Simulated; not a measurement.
# HfS2 (P-3m1): a series of runs

The runs below take HfS2 through single point, relaxation of the atoms, with PBE, BLYP, RPBE-LYP.

Program: an electronic-structure code. These are calculated values, not measurements. Logs are shortened: lines on timing, memory, paths and dates and some standing lists are left out, and cuts for length are marked.

**Experimental background.**

From “Stress-Tuned Optical Transitions in Layered 1T-MX2 (M= Hf, Zr, Sn; X= S, Se) Crystals”, 2022, arxiv:2210.12074, for a bulk crystal of HfS2: band gap 1.96 eV (indirect).

“Stress-Tuned Optical Transitions in Layered 1T-MX2 (M=Hf, Zr, Sn; X=S, Se) Crystals”, 2022, pmc:9565717 quotes, for a bulk crystal of HfS2: band gap 1.96 eV (indirect).

The results are compared with them further down.

### Step 1. The crystal as given

The structure is trigonal, space group P-3m1 (No. 164). Conventional cell: a = 3.640 Å, b = 3.640 Å, c = 6.056 Å, α = 90.00°, β = 90.00°, γ = 120.00°. Hf (site symmetry -3m) is surrounded by 6 S at 2.54 Å. Around S (site symmetry 3m) lie 3 Hf at 2.54 Å.

The cell is a database's computed one.

### Step 2. Single point, PBE

Contents of input.yaml:

```yaml
crystal:
  lattice:
    - [3.63966418, 0.0, 0.0]
    - [-1.81983209, 3.1520416411, 0.0]
    - [0.0, 0.0, 6.05556247]
  atoms:
    - { symbol: Hf, position: [0.0, 0.0, 0.0] }
    - { symbol: S, position: [0.3333333333, 0.6666666667, 0.23604795] }
    - { symbol: S, position: [0.6666666667, 0.3333333333, 0.76395205] }
kpoints:
  mp_grid: { grid: [6, 6, 4] }
scf:
  occupations: { method: fermi_dirac, width: 0.02 }
hamiltonian:
  xc: pbe
  pseudopotentials: { kind: all_electron, lapw: { basis_error: 0.003 } }
output:
  forces: true
  stress: true
  eigenvalues: true
```

Potentials or basis: all-electron LAPW, scalar-relativistic.

On the command line:

```
dft run input.yaml --threads 2 --pin off --max-ram 6144MiB --backend cpu --events-out ev --progress --plain --runs-dir out
```

Standard output:

```text
Warning: RAYON_NUM_THREADS=2 ignored (pool sized by the plan → 2); use --threads N
LAPW: plane waves up to 7.627 Å⁻¹, error target 3.0e-3 eV per atom; small_component_spin mean_spin; S in spheres of 1.076 Å, 14 of its electrons in bands, Dirac shells []; Hf in spheres of 1.465 Å, 36 of its electrons in bands, Dirac shells [] (how accurate: hamiltonian.pseudopotentials.lapw.basis_error, Limitations)
Engine: dft, x86_64-unknown-linux-gnu
Pseudopotentials: kind: all_electron
Pseudopotential: Hf, LAPW, valence charge 36, lapw/all_electron/scalar/gaussian/Hf, Koelling and Harmon's equation, gaussian nucleus
Pseudopotential: S, LAPW, valence charge 14, lapw/all_electron/scalar/gaussian/S, Koelling and Harmon's equation, gaussian nucleus
Functional definition: PBE
  parameter kappa = 0.804
  parameter beta = 0.06672455060314922
  exchange = pbe_x(kappa = kappa, mu = beta*pi^2/3)
  correlation = pbe_c(beta = beta)
Crystal: 3 atoms, lattice volume = 69.472 Å³
Basis set: ecut = 221.65324155428675 eV, 549 PW (Γ), exchange–correlation at level 2
Bands: 39, of which v1, the nominal top of the filled ones, is band 32 counted from 1 (31 counted from 0)
Symmetry: 12 space group operations
Space group: P-3m1 (ITA 164), of the structure as read, at distance tolerance 4.1e-5 Å
k-points: 24 of 144
Non-local potential: Hf, projectors of the file, none
Non-local potential: S, projectors of the file, none
Initial density: superposition of atomic densities (chi_scale 0.1, normalization cell, long waves kept (reshape's long-wave potential 0.18 eV rms))
Initial wavefunctions: plane waves of lowest kinetic energy (no species holds an atomic orbital)
Functional: x = pbe(κ = 0.804, μ = 0.2195149727645171), c = pbe(β = 0.06672455060314922)
iter 1 solved again at ethr=3.73e-3 eV; its pass at ethr=1.00e-1 eV (dr2=2.39e0 eV) is discarded
SCF iter   1: F=—  HF=-431981.164760 eV  |F-HF|=—  |Δ(HF+E_count)|=         —  Δρ=4.77e-2  dr2=2.39e0  ethr=3.73e-3  ⟨swp⟩=2.0  Hψ=6233  notcnv=0
preconditioner: auto → Resta (q_TF=auto, 2.691 Å⁻¹)  ε∞=3.6  [insulator: Δε(μ)=2.175 eV  Ē_g=16.533 eV  σ=0.020 eV  W_gap=1.00  n_scr=22 (ndim 8)  ℏωp=26.7 eV  f_vac=0.180  D(μ)=0.00/eV (n_scr^D=0)  ε∞_Penn≈3.6]
SCF iter   2: F=—  HF=-431980.348193 eV  |F-HF|=—  |Δ(HF+E_count)|=   8.17e-1  Δρ=1.82e-2  dr2=3.59e-1  ethr=3.73e-3  ⟨swp⟩=3.0  Hψ=2846  notcnv=0
SCF iter   3: F=—  HF=-431980.295529 eV  |F-HF|=—  |Δ(HF+E_count)|=   5.27e-2  Δρ=1.13e-2  dr2=1.20e-1  ethr=5.61e-4  ⟨swp⟩=3.0  Hψ=2846  notcnv=0
SCF iter   4: F=—  HF=-431980.283080 eV  |F-HF|=—  |Δ(HF+E_count)|=         —  Δρ=4.14e-3  dr2=1.46e-2  ethr=1.88e-4  ⟨swp⟩=2.1  Hψ=2784  notcnv=0
the basis was enlarged: its passes take 1.8 MiB over the memory plan, 2 of 2 planned eigensolver slots
SCF iter   5: F=—  HF=-431980.279257 eV  |F-HF|=—  |Δ(HF+E_count)|=   3.82e-3  Δρ=1.40e-3  dr2=1.62e-3  ethr=2.28e-5  ⟨swp⟩=2.0  Hψ=2808  notcnv=0
iter 6 solved again at ethr=1.97e-7 eV; its pass at ethr=2.53e-6 eV (dr2=1.26e-4 eV) is discarded
SCF iter   6: F=—  HF=-431980.280619 eV  |F-HF|=—  |Δ(HF+E_count)|=   1.36e-3  Δρ=4.06e-4  dr2=1.26e-4  ethr=1.97e-7  ⟨swp⟩=2.0  Hψ=4715  notcnv=0
SCF iter   7: F=—  HF=-431980.280900 eV  |F-HF|=—  |Δ(HF+E_count)|=   2.81e-4  Δρ=8.35e-5  dr2=8.00e-6  ethr=1.97e-7  ⟨swp⟩=3.0  Hψ=2816  notcnv=0
SCF iter   8: F=—  HF=-431980.280923 eV  |F-HF|=—  |Δ(HF+E_count)|=   2.38e-5  Δρ=2.12e-5  dr2=5.08e-7  ethr=1.25e-8  ⟨swp⟩=3.0  Hψ=2840  notcnv=0
SCF iter   9: F=-431980.280925 eV  HF=-431980.280925 eV  |F-HF|=1.08e-7  |Δ(HF+E_count)|=   1.73e-6  Δρ=6.67e-6  dr2=4.44e-8  ethr=7.94e-10  ⟨swp⟩=3.0  Hψ=2810  notcnv=0
SCF 1 converged in 9 iterations: F = -431980.280925 eV  dr2 = 4.44e-8
SCF converged after 9 iterations
Free energy (F): -431980.280925 eV
Harris-Foulkes:  -431980.280925 eV  (|F-HF|=1.08e-7)
Internal energy: -431980.280925 eV  (E = F + TS)
E sigma→0 (E₀):  -431980.280925 eV
Fermi energy:    9.590320 eV
--- Per-component energies (eV) ---
  E_band       = -4594.008057
  E_kinetic    = 478305.649895
  E_xc         = -9811.986090
  E_electrostatic = -900473.944730  (all electrons and nuclei)
  E_smearing   = -0.000000  (= −TS)
  E_closure    = 0.000000  (closes the sum)
  E_atoms      = -431960.085912  (free atoms, spherical and without spin; not in F)
  Σ components = -431980.280925   (vs F -431980.280925, Δ=0.00e0)
  Basis errors (estimates in eV, not in F): energy 1.3e-3 per atom: plane waves 1.2e-3 (7.0e-4 summed), levels above the bands 3.2e-166, relativity 1.9e-7, radial functions 1.7e-4, core shells 1.3e-6; eigenvalues (radial functions only) 5.2e-6; not estimated: angular momenta, meshes, grids; target (lapw.basis_error) 3.0e-3; muffin-tin radii S 1.076 Å, Hf 1.465 Å
--- Forces (eV/Å), atoms counted from 1 ---
  atom   1  Hf    -0.00000000     0.00000000     0.00000000
  atom   2  S      0.00000000     0.00000000     0.21358931
  atom   3  S      0.00000000    -0.00000000    -0.21358931
  max |Σ_I F_I| component: 2.31e-17 eV/Å
--- Stress (GPa, compression-positive) ---
        1.733476       0.000000       0.000000
        0.000000       1.733476       0.000000
        0.000000       0.000000       2.413166
  P = ⅓ Tr σ = 1.9600 GPa (19.600 kbar)
--- Band table (eV; the first three rows and the last of 24) ---
  k-point 0: bands = ["-195.3318", "-195.3318", "-192.3838", "-192.3828", "-192.3828", "-192.3564", "-192.3564", "-140.1007", "-140.1007", "-140.1007", "-140.1007", "-140.0991", "-140.0991", "-52.9428", "-21.6295", "-21.5140", "-21.5140", "-3.9923", "-3.0743", "-2.9101", "-2.8908", "-2.8908", "-2.8835", "-2.8835", "-2.8683", "-2.1507", "4.4619", "6.2475", "6.2475", "8.9559", "8.9795", "8.9795", "11.0278", "11.0278", "11.7106", "14.5257", "14.5854", "14.5854", "14.8965"]
  k-point 1: bands = ["-195.3318", "-195.3318", "-192.3838", "-192.3828", "-192.3828", "-192.3564", "-192.3564", "-140.1007", "-140.1007", "-140.1007", "-140.1007", "-140.0991", "-140.0991", "-52.9428", "-21.6296", "-21.5139", "-21.5139", "-3.9199", "-3.0953", "-2.9101", "-2.8908", "-2.8908", "-2.8835", "-2.8835", "-2.8683", "-2.2624", "4.8348", "6.2603", "6.2603", "8.2163", "8.9349", "8.9349", "11.0130", "11.0130", "11.8808", "14.7361", "14.7361", "15.0002", "15.3201"]
  k-point 2: bands = ["-195.3318", "-195.3318", "-192.3838", "-192.3828", "-192.3828", "-192.3564", "-192.3564", "-140.1007", "-140.1007", "-140.1006", "-140.1006", "-140.0991", "-140.0991", "-52.9428", "-21.6297", "-21.5139", "-21.5139", "-3.8335", "-3.1278", "-2.9101", "-2.8908", "-2.8908", "-2.8835", "-2.8835", "-2.8683", "-2.3740", "5.3560", "6.2733", "6.2733", "7.4264", "8.8909", "8.8909", "10.9981", "10.9981", "11.9638", "14.8988", "14.8988", "15.2103", "16.3852"]
  k-point 23: bands = ["-195.3318", "-195.3318", "-192.3838", "-192.3828", "-192.3828", "-192.3564", "-192.3564", "-140.1007", "-140.1007", "-140.1007", "-140.1007", "-140.0991", "-140.0991", "-52.9358", "-21.6456", "-21.6456", "-21.5875", "-2.9832", "-2.9832", "-2.8992", "-2.8939", "-2.8914", "-2.8914", "-2.8737", "-2.3432", "-2.3432", "5.3082", "5.4101", "5.4101", "6.9841", "7.2491", "7.2491", "11.7916", "12.4638", "12.4638", "15.2362", "15.2362", "17.3611", "17.6792"]
```

Run time: 3.9 s. Hardware: 2 threads of AMD EPYC 9R14 (Zen 4), shared host; peak memory 0.37 GiB.

Results:

```yaml
Free_energy: -431980.2809 eV
Pressure: 2.0 GPa
Largest_force: 0.214 eV/Å
Band_gap_on_the_k_mesh: 1.21 eV, indirect (least direct gap 1.98 eV)
```

Forces on the atoms (eV/Å):
```
Hf   0.000  0.000  0.000
S    0.000  0.000  0.214
S    0.000  0.000 -0.214
```

Caveat: spin-orbit coupling is left out, which moves the levels of the heavy elements; this functional lacks dispersion, which binds the layers, so the pressure and a relaxed spacing across them are unreliable.

### Step 3. Single point, BLYP, non-collinear spin, random start, spin-orbit coupling

Contents of input.yaml:

```yaml
crystal:
  lattice:
    - [3.63966418, 0.0, 0.0]
    - [-1.81983209, 3.1520416411, 0.0]
    - [0.0, 0.0, 6.05556247]
  atoms:
    - { symbol: Hf, position: [0.0, 0.0, 0.0], spin: 0.15, spin_axis: [0.312854, 0.492579, -0.812089] }
    - { symbol: S, position: [0.3333333333, 0.6666666667, 0.23604795] }
    - { symbol: S, position: [0.6666666667, 0.3333333333, 0.76395205] }
kpoints:
  mp_grid: { grid: [6, 6, 4] }
scf:
  occupations: { method: gaussian, width: 0.01 }
hamiltonian:
  xc: blyp
  pseudopotentials: { kind: all_electron, lapw: { basis_error: 0.002 } }
magnetization:
  noncollinear: true
  spin_orbit: true
output:
  forces: true
  stress: true
  eigenvalues: true
```

Potentials or basis: all-electron LAPW, relativistic spinors.

On the command line:

```
dft run input.yaml --threads 2 --pin off --max-ram 6144MiB --backend cpu --events-out ev --progress --plain --runs-dir out
```

It took 2.6 min on 2 threads of AMD EPYC 9R14 (Zen 4), shared host; peak memory 1.2 GiB.

Results (log left out):

```
Free energy            : -432544.6259 eV
Pressure               : 5.6 GPa
Largest force          : 0.423 eV/Å
Band gap on the k mesh : 1.17 eV, indirect (least direct gap 1.92 eV)
Net moment             : 0.00 μB per cell
Absolute moment        : 0.00 μB per cell
```

Forces on the atoms (eV/Å):
```
Hf   0.000  0.000  0.000
S    0.000  0.000  0.423
S    0.000  0.000 -0.423
```

Stress tensor (GPa, compression positive):
```
5.93 0.00 0.00
0.00 5.93 0.00
0.00 0.00 4.86
```

Levels at points of the mesh, in eV from the valence-band top:
```csv
k point,band 62,band 63,band 64,band 65,band 66,band 67
"(0.00, 0.00, 0.00)",-0.04,0.00,0.00,1.92,1.92,1.97
"(0.00, 0.00, -0.50)",-0.23,-0.09,-0.09,1.91,1.91,1.94
"(0.00, -0.50, 0.00)",-1.76,-1.22,-1.22,1.32,1.32,3.81
"(0.00, -0.50, -0.50)",-1.13,-0.84,-0.84,1.17,1.17,3.82
"(-0.50, 0.00, 0.00)",-1.76,-1.22,-1.22,1.32,1.32,3.81
"(-0.50, 0.00, -0.50)",-1.13,-0.84,-0.84,1.17,1.17,3.82
"(-0.50, -0.50, 0.00)",-1.76,-1.22,-1.22,1.32,1.32,3.81
"(-0.50, -0.50, -0.50)",-1.13,-0.84,-0.84,1.17,1.17,3.82
```

Moments on the atoms (μB; x, y, z):
```
Hf  0.00 0.00 0.00
S   0.00 0.00 0.00
S   0.00 0.00 0.00
```

Caveat: this functional lacks dispersion, which binds the layers, so the pressure and a relaxed spacing across them are unreliable; the starting moments weren't kept.

### Step 4. Single point, PBE

Contents of input.yaml:

```yaml
crystal:
  lattice:
    - [3.63966418, 0.0, 0.0]
    - [-1.81983209, 3.1520416411, 0.0]
    - [0.0, 0.0, 6.05556247]
  atoms:
    - { symbol: Hf, position: [0.0, 0.0, 0.0] }
    - { symbol: S, position: [0.3333333333, 0.6666666667, 0.23604795] }
    - { symbol: S, position: [0.6666666667, 0.3333333333, 0.76395205] }
kpoints:
  mp_grid: { grid: [4, 4, 2] }
scf:
  occupations: { method: fermi_dirac, width: 0.04 }
hamiltonian:
  xc: pbe
  pseudopotentials: { kind: all_electron, lapw: { basis_error: 0.002 } }
output:
  forces: true
  stress: true
  eigenvalues: true
```

Potentials or basis: all-electron LAPW, scalar-relativistic.

On the command line:

```
dft run input.yaml --threads 2 --pin off --max-ram 6144MiB --backend cpu --events-out ev --progress --plain --runs-dir out
```

Run time: 2.7 s. Hardware: 2 threads of Arm Neoverse V1, shared host; peak memory 0.27 GiB.

It converged, with:

```
Free energy            : -431980.2133 eV
Pressure               : 2.3 GPa
Largest force          : 0.193 eV/Å
Band gap on the k mesh : 1.18 eV, indirect (least direct gap 2.02 eV)
```

Forces on the atoms (eV/Å):
```
Hf   0.000  0.000  0.000
S    0.000  0.000  0.193
S    0.000  0.000 -0.193
```

Levels at points of the mesh, in eV from the valence-band top:
```
             k point  band 29  band 30  band 31  band 32  band 33  band 34  band 35  band 36
  (0.00, 0.00, 0.00)    -2.74    -0.03     0.00     0.00     2.02     2.02     2.70     5.54
 (0.00, 0.00, -0.50)    -2.72    -1.56    -0.09    -0.09     1.99     1.99     2.95     5.90
 (0.00, -0.50, 0.00)    -2.43    -2.37    -1.72    -1.20     1.33     4.06     4.06     6.37
(0.00, -0.50, -0.50)    -2.54    -2.26    -1.03    -0.88     1.18     4.05     4.10     5.87
```

Caveat: the k mesh is coarse (spacing up to 0.52 Å⁻¹), so the values aren't converged; spin-orbit coupling is left out, which moves the levels of the heavy elements; this functional lacks dispersion, which binds the layers, so the pressure and a relaxed spacing across them are unreliable.

### Step 5. Single point, PBE

Changes to input.yaml since step 4:

```diff
@@ -10,5 +10,5 @@
 kpoints:
-  mp_grid: { grid: [4, 4, 2] }
+  mp_grid: { grid: [3, 3, 2] }
 scf:
-  occupations: { method: fermi_dirac, width: 0.04 }
+  occupations: { method: fermi_dirac, width: 0.03 }
 hamiltonian:
```

On the command line:

```
dft run input.yaml --threads 2 --pin off --max-ram 6144MiB --backend cpu --events-out ev --progress --plain --runs-dir out
```

Wall time 2.3 s (2 threads of Arm Neoverse V1, shared host); peak memory 0.26 GiB.

Results (log left out):

```yaml
Free_energy: -431980.0911 eV
Pressure: 2.7 GPa
Largest_force: 0.092 eV/Å
Band_gap_on_the_k_mesh: 1.35 eV, indirect (least direct gap 1.98 eV)
```

Forces on the atoms (eV/Å):
```
Hf   0.000  0.000  0.000
S    0.000  0.000  0.092
S    0.000  0.000 -0.092
```

Stress tensor (GPa, compression positive):
```
3.21 0.00 0.00
0.00 3.21 0.00
0.00 0.00 1.72
```

Levels at points of the mesh, in eV from the valence-band top:
| k point | band 28 | band 29 | band 30 | band 31 | band 32 | band 33 | band 34 | band 35 | band 36 | band 37 |
| --- | --- | --- | --- | --- | --- | --- | --- | --- | --- | --- |
| (0.00, 0.00, 0.00) | -2.76 | -2.76 | -0.03 | 0.00 | 0.00 | 1.98 | 1.98 | 2.65 | 5.53 | 5.57 |
| (0.00, 0.00, -0.50) | -2.73 | -2.73 | -1.57 | -0.09 | -0.09 | 1.95 | 1.95 | 2.91 | 5.88 | 5.88 |

Caveat: the k mesh is coarse (spacing up to 0.66 Å⁻¹), so the values aren't converged; spin-orbit coupling is left out, which moves the levels of the heavy elements; an odd mesh through Γ misses points on the zone boundary, where band edges often lie; this functional lacks dispersion, which binds the layers, so the pressure and a relaxed spacing across them are unreliable.

### Step 6. Relaxation of the atoms, RPBE-LYP (atoms moved at random)

Contents of input.yaml:

```yaml
crystal:
  lattice:
    - [3.63966418, 0.0, 0.0]
    - [-1.81983209, 3.1520416411, 0.0]
    - [0.0, 0.0, 6.05556247]
  atoms:
    - { symbol: Hf, position: [-0.017476, -0.03989, 0.006663] }
    - { symbol: S, position: [0.373039, 0.682433, 0.235539] }
    - { symbol: S, position: [0.696242, 0.372744, 0.779585] }
kpoints:
  mp_grid: { grid: [6, 6, 4] }
scf:
  occupations: { method: fermi_dirac, width: 0.05 }
hamiltonian:
  xc: { exchange: rpbe, correlation: lyp }
  pseudopotentials:
    kind: all_electron
    lapw: { basis_error: 0.001 }
    nuclear_model: point
output:
  forces: true
  stress: true
relax:
  f_tol: 0.005
  max_steps: 60
```

Potentials or basis: all-electron LAPW, point nuclei.

On the command line:

```
dft run input.yaml --threads 2 --pin off --max-ram 6144MiB --backend cpu --events-out ev --progress --plain --runs-dir out
```

Run time: 3.7 min. Hardware: 2 threads of Arm Neoverse V1, shared host; peak memory 0.64 GiB.

It converged, with:

```
Free energy               : -432044.9072 eV
Energy gained by relaxing : 114.3 meV/atom
Ionic steps               : 6
Pressure after relaxing   : 5.5 GPa
Band gap on the k mesh    : 1.18 eV
```

Forces on the atoms (eV/Å):
```
Hf   0.000  0.001  0.001
S    0.000 -0.001  0.001
S    0.000  0.000 -0.002
```

Stress tensor (GPa, compression positive):
```
6.39 0.00 0.00
0.00 6.39 0.00
0.00 0.00 3.74
```

The path:
```
step  energy change (eV)  largest force (eV/Å)
   1              0.0000                2.5406
   2             -0.2153                0.9339
   3             -0.2998                0.5927
   4             -0.3429                0.0145
   5             -0.3429                0.0147
   6             -0.3429                0.0022
```

Final structure:
```
Hf S
1.0
     3.63966    0.00000    0.00000
    -1.81983    3.15204    0.00000
     0.00000    0.00000    6.05556
Hf S
1 2
Cartesian
  0.0536 0.0159 0.0439
  0.0536 2.1175 1.5174
  1.8734 1.0668 4.6262
```

Caveat: spin-orbit coupling is left out, which moves the levels of the heavy elements.

### Step 7. The runs side by side

```tsv
task	level	potentials or basis	spin	cell	k mesh	cutoff (eV)	smearing	basis error allowed	other keys	mesh quality	gap on the mesh (eV)	pressure (GPa)	largest force (eV/Å)
single point	PBE	all-electron LAPW, scalar-relativistic	off	as given	6 × 6 × 4	222	fermi-dirac 0.02 eV	0.003 eV/atom	-	not flagged	1.21	2.0	0.21
single point	BLYP	all-electron LAPW, relativistic spinors	non-collinear, random start, SOC	as given	6 × 6 × 4	234	gaussian 0.01 eV	0.002 eV/atom	-	not flagged	1.17	5.6	0.42
single point	PBE	all-electron LAPW, scalar-relativistic	off	as given	4 × 4 × 2	234	fermi-dirac 0.04 eV	0.002 eV/atom	-	coarse	1.18	2.3	0.19
single point	PBE	all-electron LAPW, scalar-relativistic	off	as given	3 × 3 × 2	234	fermi-dirac 0.03 eV	0.002 eV/atom	-	coarse	1.35	2.7	0.09
relaxation of the atoms	RPBE-LYP	all-electron LAPW, point nuclei	off	atoms relaxed from: atoms moved at random	6 × 6 × 4	-	fermi-dirac 0.05 eV	0.001 eV/atom	scf.occupations.method = fermi_dirac; scf.occupations.width = 0.05	not flagged	1.18	5.5	-
```

Caveats: some runs use coarse meshes; spin-orbit coupling is left out, which moves the levels of the heavy elements (some runs); this functional lacks dispersion, which binds the layers, so the pressure and a relaxed spacing across them are unreliable (some runs); the starting moments weren't kept (some runs); an odd mesh through Γ misses points on the zone boundary, where band edges often lie (some runs).

Compare energies only between runs with the same functional and basis.

### Step 8. How close it comes

Step 2. A measured gap of HfS2 is 1.96 eV (indirect; quoted in “Stress-Tuned Optical Transitions in Layered 1T-MX2 (M= Hf, Zr, Sn; X= S, Se) Crystals”, 2022, arxiv:2210.12074); the calculated 1.21 eV misses it by -0.75 eV. Spin-orbit coupling on Hf is left out. The value is that of PBE on a finite k mesh, which can miss the band edges, without temperature or zero-point motion. Semilocal functionals fall short of measured gaps as a rule. The cell is a database's relaxed one, not the measured one, which moves gaps too.

Step 3. Against the measured gap of HfS2, 1.96 eV (indirect; quoted in “Stress-Tuned Optical Transitions in Layered 1T-MX2 (M=Hf, Zr, Sn; X=S, Se) Crystals”, 2022, pmc:9565717), the calculated 1.17 eV is off by -0.79 eV. The value is that of BLYP on a finite k mesh, which can miss the band edges, without temperature or zero-point motion. Semilocal functionals fall short of measured gaps as a rule. The cell is a database's relaxed one, not the measured one, which moves gaps too.
